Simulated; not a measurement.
# LiO (P4/mmm): equation of state

Aim: energy against volume of LiO in PBE, for its equilibrium volume and stiffness.

All numbers are computed with an electronic-structure code; they aren't measurements. Logs are shortened: lines on timing, memory, paths and dates and some standing lists are left out, and cuts for length are marked.

**1. Starting point**

The structure is tetragonal, space group P4/mmm (No. 123). Conventional cell: a = 2.672 Å, b = 2.672 Å, c = 2.132 Å, α = 90.00°, β = 90.00°, γ = 90.00°. O (site symmetry 4/mmm) has 2 O at 2.13 Å and 8 Li at 2.17 Å as nearest neighbours. Li (site symmetry 4/mmm) has 2 Li at 2.13 Å and 8 O at 2.17 Å as nearest neighbours.

The cell comes from a database or a generator and needn't be the stable form of this composition.

**2. Single point, PBE, 7.15 Å³/atom (volume scaled by 0.94)**

File input.yaml:

```yaml
crystal:
  lattice:
    - [2.6170681256, 0.0, 0.0]
    - [0.0, 2.6170681256, 0.0]
    - [0.0, 0.0, 2.0883619926]
  atoms:
    - { symbol: O, position: [0.5, 0.5, 0.5] }
    - { symbol: Li, position: [0.0, 0.0, 0.0] }
hamiltonian:
  xc: pbe
  pseudopotentials: { kind: paw }
kpoints:
  mp_grid: { grid: [10, 10, 12] }
scf:
  occupations: { method: fermi_dirac, width: 0.05 }
output:
  forces: true
  stress: true
  eigenvalues: true
```

Potentials or basis: built-in PAW.

On the command line:

```sh
> dft run input.yaml --threads 2 --pin off --max-ram 5120MiB --backend cpu --events-out ev --progress --plain --runs-dir out
```

What it wrote:

```text
Warning: RAYON_NUM_THREADS=2 ignored (pool sized by the plan → 2); use --threads N
Engine: dft, x86_64-unknown-linux-gnu
Pseudopotentials: kind: paw
Pseudopotential: O, paw, valence charge 6, recommended cutoff 420 eV (normal), O.paw
Pseudopotential: Li, paw, valence charge 3, recommended cutoff 420 eV (normal), Li.paw
Functional definition: PBE
  parameter kappa = 0.804
  parameter beta = 0.06672455060314922
  exchange = pbe_x(kappa = kappa, mu = beta*pi^2/3)
  correlation = pbe_c(beta = beta)
Crystal: 2 atoms, lattice volume = 14.303 Å³
Basis set: ecut = 420 eV, 275 PW (Γ), exchange–correlation on 36×36×30 points (8 copies of the dense FFT grid, shifted against one another)
Bands: 9, of which v1, the nominal top of the filled ones, is band 5 counted from 1 (4 counted from 0)
Symmetry: 16 space group operations
Space group: P4/mmm (ITA 123), of the structure as read, at distance tolerance 2.4e-5 Å
k-points: 147 of 1200
Non-local potential: O, projectors of the file, l = 0: 2, l = 1: 2, l = 2: 1
Non-local potential: Li, projectors of the file, l = 0: 3, l = 1: 2, l = 2: 1
PAW form: soft (Blöchl's): semilocal exchange-correlation on the pseudo side does not see the compensation charge
PAW one-centre angular grid: O, 110 points (default); XC on 64 Gauss nodes
PAW one-centre angular grid: Li, 110 points (default); XC on 64 Gauss nodes
Initial density: superposition of atomic densities (neutral atoms: chi_scale 0, normalization atom), corrected by the library's trained network
Initial wavefunctions: pseudopotential atomic-orbital guess
Functional: x = pbe(κ = 0.804, μ = 0.2195149727645171), c = pbe(β = 0.06672455060314922)
SCF iter   1: F=—  HF=-771.671239 eV  |F-HF|=—  |Δ(HF+E_count)|=         —  Δρ=1.76e-2  dr2=1.08e-2  ethr=1.77e-3  ⟨swp⟩=5.3  Hψ=8070  notcnv=0
preconditioner: auto → none  [metal: Δε(μ)=0.021 eV  Ē_g=20.798 eV  σ=0.050 eV  W_gap=0.10  n_scr=4 (ndim 8)  ℏωp=26.0 eV  f_vac=0.000  D(μ)=0.96/eV (n_scr^D=10)  sad-step TF]
SCF iter   2: F=—  HF=-771.668798 eV  |F-HF|=—  |Δ(HF+E_count)|=   2.44e-3  Δρ=7.25e-3  dr2=2.13e-3  ethr=1.20e-4  ⟨swp⟩=1.1  Hψ=2513  notcnv=0
SCF iter   3: F=—  HF=-771.668352 eV  |F-HF|=—  |Δ(HF+E_count)|=   4.46e-4  Δρ=1.86e-3  dr2=3.21e-4  ethr=2.37e-5  ⟨swp⟩=2.0  Hψ=1796  notcnv=0  defer=1
SCF iter   4: F=—  HF=-771.668247 eV  |F-HF|=—  |Δ(HF+E_count)|=   1.05e-4  Δρ=4.47e-4  dr2=8.53e-6  ethr=3.57e-6  ⟨swp⟩=2.2  Hψ=1672  notcnv=0
SCF iter   5: F=—  HF=-771.668133 eV  |F-HF|=—  |Δ(HF+E_count)|=   1.14e-4  Δρ=1.94e-4  dr2=4.10e-6  ethr=9.48e-8  ⟨swp⟩=2.1  Hψ=1709  notcnv=0
SCF iter   6: F=—  HF=-771.668132 eV  |F-HF|=—  |Δ(HF+E_count)|=   1.26e-6  Δρ=4.84e-5  dr2=2.66e-7  ethr=4.55e-8  ⟨swp⟩=1.8  Hψ=1610  notcnv=0
SCF iter   7: F=-771.668132 eV  HF=-771.668132 eV  |F-HF|=1.44e-9  |Δ(HF+E_count)|=   7.93e-8  Δρ=4.09e-6  dr2=1.97e-9  ethr=1.11e-9  ⟨swp⟩=5.2  Hψ=5624  notcnv=0
SCF 1 converged in 7 iterations: F = -771.668132 eV  dr2 = 1.97e-9
SCF converged after 7 iterations
Free energy (F): -771.668132 eV
Harris-Foulkes:  -771.668132 eV  (|F-HF|=1.44e-9)
Internal energy: -771.659809 eV  (E = F + TS)
E sigma→0 (E₀):  -771.663970 eV
Entropy (-TS):   -0.008323 eV (-4.162 meV/atom)
Fermi energy:    5.231194 eV
--- Per-component energies (eV) ---
  E_band       = -87.092467
  E_kinetic    = 196.020365
  E_local      = -372.942690  (includes V_loc(G=0)·N_el)
  E_nonlocal   = 15.337113
  E_hartree    = 115.139521
  E_xc         = -84.921677
  E_vxc        = -108.504368  (∫ρ·V_xc dr)
  E_paw        = -178.169466  (= ΣΔE_a)
  E_vpaw       = -47.285007  (= ΣTr[D̂ρ^β])
  E_aug_tail   = 0.002298  (compensation charges beyond the density's cutoff)
  E_ewald      = -462.125274
  E_smearing   = -0.008323  (= −TS)
  E_closure    = 0.000000  (closes the sum)
  Σ components = -771.668132   (vs F -771.668132, Δ=0.00e0)
--- Forces (eV/Å), atoms counted from 1 ---
  atom   1  O      0.00000000    -0.00000000    -0.00000000
  atom   2  Li     0.00000000     0.00000000     0.00000000
  max |Σ_I F_I| component: 1.40e-29 eV/Å
--- Stress (GPa, compression-positive) ---
        7.390787       0.000000       0.000000
        0.000000       7.390787       0.000000
        0.000000       0.000000      -0.078842
  P = ⅓ Tr σ = 4.9009 GPa (49.009 kbar)
--- Band table (eV; the first three rows and the last of 147) ---
  k-point 0: bands = ["-38.6155", "-13.5140", "3.7748", "3.7748", "7.2047", "14.3891", "20.2162", "24.8448", "24.8448"]
  k-point 1: bands = ["-38.5986", "-13.3844", "3.8736", "3.8736", "6.6017", "14.4359", "20.4530", "24.8721", "24.8721"]
  k-point 2: bands = ["-38.5525", "-13.0084", "4.1548", "4.1548", "5.0793", "14.4960", "21.1634", "24.9156", "24.9156"]
  k-point 146: bands = ["-38.3002", "-9.4657", "0.7212", "3.2708", "3.2708", "14.3420", "15.7804", "15.7804", "30.2254"]
```

It took 0.6 s on 2 threads of Intel Xeon 6975P-C (Granite Rapids), shared host; peak memory 0.29 GiB.

Results:

* Free energy: -771.6681 eV
* Pressure: 4.9 GPa
* Band gap on the k mesh: none (metal or under the smearing width)

Caveat: the pressure holds a Pulay correction of +0.8 GPa for the finite cutoff; an odd number of electrons without spin polarisation forces a metal; a magnetic or distorted state may lie lower.

**3. Single point, PBE, 7.30 Å³/atom (volume scaled by 0.96)**

input.yaml, as its differences from that of step 2:

```diff
@@ -2,5 +2,5 @@
   lattice:
-    - [2.6170681256, 0.0, 0.0]
-    - [0.0, 2.6170681256, 0.0]
-    - [0.0, 0.0, 2.0883619926]
+    - [2.63549879, 0.0, 0.0]
+    - [0.0, 2.63549879, 0.0]
+    - [0.0, 0.0, 2.1030692518]
   atoms:
```

Potentials or basis: built-in PAW.

On the command line:

```sh
> dft run input.yaml --threads 2 --pin off --max-ram 5120MiB --backend cpu --events-out ev --progress --plain --runs-dir out
```

Run time: 0.46 s. Hardware: 2 threads of Intel Xeon 6975P-C (Granite Rapids), shared host; peak memory 0.31 GiB.

It converged, with:

* Free energy: -771.6752 eV
* Pressure: 2.6 GPa
* Band gap on the k mesh: none (metal or under the smearing width)

Caveat: the pressure holds a Pulay correction of +0.8 GPa for the finite cutoff; an odd number of electrons without spin polarisation forces a metal; a magnetic or distorted state may lie lower.

**4. Single point, PBE, 7.46 Å³/atom (volume scaled by 0.98)**

input.yaml, as its differences from that of step 3:

```diff
@@ -2,5 +2,5 @@
   lattice:
-    - [2.63549879, 0.0, 0.0]
-    - [0.0, 2.63549879, 0.0]
-    - [0.0, 0.0, 2.1030692518]
+    - [2.6536752181, 0.0, 0.0]
+    - [0.0, 2.6536752181, 0.0]
+    - [0.0, 0.0, 2.117573636]
   atoms:
```

On the command line:

```sh
> dft run input.yaml --threads 2 --pin off --max-ram 5120MiB --backend cpu --events-out ev --progress --plain --runs-dir out
```

Run time: 0.46 s. Hardware: 2 threads of Intel Xeon 6975P-C (Granite Rapids), shared host; peak memory 0.3 GiB.

It converged, with:

| Quantity | Value |
| --- | --- |
| Free energy | -771.6781 eV |
| Pressure | 0.5 GPa |
| Band gap on the k mesh | none (metal or under the smearing width) |

Caveat: the pressure holds a Pulay correction of +0.8 GPa for the finite cutoff; an odd number of electrons without spin polarisation forces a metal; a magnetic or distorted state may lie lower.

**5. Single point, PBE, 7.61 Å³/atom**

input.yaml, as its differences from that of step 4:

```diff
@@ -2,5 +2,5 @@
   lattice:
-    - [2.6536752181, 0.0, 0.0]
-    - [0.0, 2.6536752181, 0.0]
-    - [0.0, 0.0, 2.117573636]
+    - [2.671606, 0.0, 0.0]
+    - [0.0, 2.671606, 0.0]
+    - [0.0, 0.0, 2.131882]
   atoms:
```

On the command line:

```sh
> dft run input.yaml --threads 2 --pin off --max-ram 5120MiB --backend cpu --events-out ev --progress --plain --runs-dir out
```

Run time: 0.52 s. Hardware: 2 threads of Intel Xeon 6975P-C (Granite Rapids), shared host; peak memory 0.3 GiB.

Results (log left out):

```
Free energy            : -771.6770 eV
Pressure               : -1.4 GPa
Band gap on the k mesh : none (metal or under the smearing width)
```

Caveat: the pressure holds a Pulay correction of +0.8 GPa for the finite cutoff; an odd number of electrons without spin polarisation forces a metal; a magnetic or distorted state may lie lower.

**6. Single point, PBE, 7.76 Å³/atom (volume scaled by 1.02)**

input.yaml, as its differences from that of step 5:

```diff
@@ -2,5 +2,5 @@
   lattice:
-    - [2.671606, 0.0, 0.0]
-    - [0.0, 2.671606, 0.0]
-    - [0.0, 0.0, 2.131882]
+    - [2.6892992706, 0.0, 0.0]
+    - [0.0, 2.6892992706, 0.0]
+    - [0.0, 0.0, 2.1460008353]
   atoms:
```

Potentials or basis: built-in PAW.

On the command line:

```sh
> dft run input.yaml --threads 2 --pin off --max-ram 5120MiB --backend cpu --events-out ev --progress --plain --runs-dir out
```

It took 0.54 s on 2 threads of Intel Xeon 6975P-C (Granite Rapids), shared host; peak memory 0.3 GiB.

Results (log left out):

```yaml
Free_energy: -771.6727 eV
Pressure: -3.1 GPa
Band_gap_on_the_k_mesh: none (metal or under the smearing width)
```

Caveat: the pressure holds a Pulay correction of +0.8 GPa for the finite cutoff; an odd number of electrons without spin polarisation forces a metal; a magnetic or distorted state may lie lower.

**7. Single point, PBE, 7.91 Å³/atom (volume scaled by 1.04)**

input.yaml, as its differences from that of step 6:

```diff
@@ -2,5 +2,5 @@
   lattice:
-    - [2.6892992706, 0.0, 0.0]
-    - [0.0, 2.6892992706, 0.0]
-    - [0.0, 0.0, 2.1460008353]
+    - [2.7067627422, 0.0, 0.0]
+    - [0.0, 2.7067627422, 0.0]
+    - [0.0, 0.0, 2.1599362961]
   atoms:
```

On the command line:

```sh
> dft run input.yaml --threads 2 --pin off --max-ram 5120MiB --backend cpu --events-out ev --progress --plain --runs-dir out
```

Run time: 0.52 s. Hardware: 2 threads of Intel Xeon 6975P-C (Granite Rapids), shared host; peak memory 0.3 GiB.

It converged, with:

- Free energy: -771.6652 eV
- Pressure: -4.7 GPa
- Band gap on the k mesh: none (metal or under the smearing width)

Caveat: the pressure holds a Pulay correction of +0.7 GPa for the finite cutoff; an odd number of electrons without spin polarisation forces a metal; a magnetic or distorted state may lie lower.

**8. Single point, PBE, 8.06 Å³/atom (volume scaled by 1.06)**

input.yaml, as its differences from that of step 7:

```diff
@@ -2,5 +2,5 @@
   lattice:
-    - [2.7067627422, 0.0, 0.0]
-    - [0.0, 2.7067627422, 0.0]
-    - [0.0, 0.0, 2.1599362961]
+    - [2.7240037341, 0.0, 0.0]
+    - [0.0, 2.7240037341, 0.0]
+    - [0.0, 0.0, 2.1736942231]
   atoms:
```

Potentials or basis: built-in PAW.

On the command line:

```sh
> dft run input.yaml --threads 2 --pin off --max-ram 5120MiB --backend cpu --events-out ev --progress --plain --runs-dir out
```

What it wrote:

```text
Warning: RAYON_NUM_THREADS=2 ignored (pool sized by the plan → 2); use --threads N
Engine: dft, x86_64-unknown-linux-gnu
Pseudopotentials: kind: paw
Pseudopotential: O, paw, valence charge 6, recommended cutoff 420 eV (normal), O.paw
Pseudopotential: Li, paw, valence charge 3, recommended cutoff 420 eV (normal), Li.paw
Functional definition: PBE
  parameter kappa = 0.804
  parameter beta = 0.06672455060314922
  exchange = pbe_x(kappa = kappa, mu = beta*pi^2/3)
  correlation = pbe_c(beta = beta)
Crystal: 2 atoms, lattice volume = 16.129 Å³
Basis set: ecut = 420 eV, 323 PW (Γ), exchange–correlation on 40×40×30 points (8 copies of the dense FFT grid, shifted against one another)
Bands: 9, of which v1, the nominal top of the filled ones, is band 5 counted from 1 (4 counted from 0)
Symmetry: 16 space group operations
Space group: P4/mmm (ITA 123), of the structure as read, at distance tolerance 2.5e-5 Å
k-points: 147 of 1200
Non-local potential: O, projectors of the file, l = 0: 2, l = 1: 2, l = 2: 1
[... 18 lines left out ...]
Free energy (F): -771.655011 eV
Harris-Foulkes:  -771.655011 eV  (|F-HF|=3.72e-8)
Internal energy: -771.644837 eV  (E = F + TS)
E sigma→0 (E₀):  -771.649924 eV
Entropy (-TS):   -0.010174 eV (-5.087 meV/atom)
Fermi energy:    3.926918 eV
--- Per-component energies (eV) ---
  E_band       = -96.217901
  E_kinetic    = 193.841509
  E_local      = -398.343523  (includes V_loc(G=0)·N_el)
  E_nonlocal   = 15.162513
  E_hartree    = 123.866961
  E_xc         = -84.245451
  E_vxc        = -107.568074  (∫ρ·V_xc dr)
  E_paw        = -177.945403  (= ΣΔE_a)
  E_vpaw       = -47.050553  (= ΣTr[D̂ρ^β])
  E_aug_tail   = 0.002282  (compensation charges beyond the density's cutoff)
  E_ewald      = -443.983725
  E_smearing   = -0.010174  (= −TS)
  E_closure    = 0.000000  (closes the sum)
  Σ components = -771.655011   (vs F -771.655011, Δ=0.00e0)
--- Forces (eV/Å), atoms counted from 1 ---
  atom   1  O      0.00000000    -0.00000000    -0.00000000
  atom   2  Li     0.00000000     0.00000000     0.00000000
  max |Σ_I F_I| component: 1.67e-29 eV/Å
--- Stress (GPa, compression-positive) ---
       -4.903434       0.000000       0.000000
        0.000000      -4.903434       0.000000
        0.000000       0.000000      -8.386190
  P = ⅓ Tr σ = -6.0644 GPa (-60.644 kbar)
--- Band table (eV; the first three rows and the last of 147) ---
  k-point 0: bands = ["-39.9037", "-14.0907", "2.7141", "2.7141", "5.6376", "11.8552", "18.5015", "22.2415", "22.2415"]
  k-point 1: bands = ["-39.8920", "-13.9781", "2.7999", "2.7999", "5.1056", "11.9431", "18.7205", "22.2773", "22.2773"]
  k-point 2: bands = ["-39.8597", "-13.6534", "3.0411", "3.0411", "3.7648", "12.1084", "19.3773", "22.3522", "22.3522"]
  k-point 146: bands = ["-39.6869", "-10.8181", "0.0478", "2.2880", "2.2880", "12.8114", "14.2935", "14.2935", "27.1240"]
```

Wall time 0.53 s (2 threads of Intel Xeon 6975P-C (Granite Rapids), shared host); peak memory 0.3 GiB.

What came out:

```
Free energy            : -771.6550 eV
Pressure               : -6.1 GPa
Band gap on the k mesh : none (metal or under the smearing width)
```

Caveat: the pressure holds a Pulay correction of +0.7 GPa for the finite cutoff; an odd number of electrons without spin polarisation forces a metal; a magnetic or distorted state may lie lower.

**9. Equation of state, PBE**

Potentials or basis: built-in PAW.

This step only gathers the single runs of the series.

What came out:

```yaml
Equilibrium_volume: 7.49 Å³/atom
Bulk_modulus_at_fixed_shape_and_positions: 96 GPa
Pressure_derivative_of_the_bulk_modulus: 4.2
```

Energy against volume, from the lowest point:
```tsv
volume (Å³/atom)	energy (meV/atom)
7.152	4.96
7.304	1.45
7.456	0.00
7.608	0.51
7.760	2.68
7.912	6.41
8.065	11.52
```

Caveat: the cell was scaled at fixed shape and fractional positions, which overstates the stiffness of a crystal with free parameters, most of all of layers and chains.
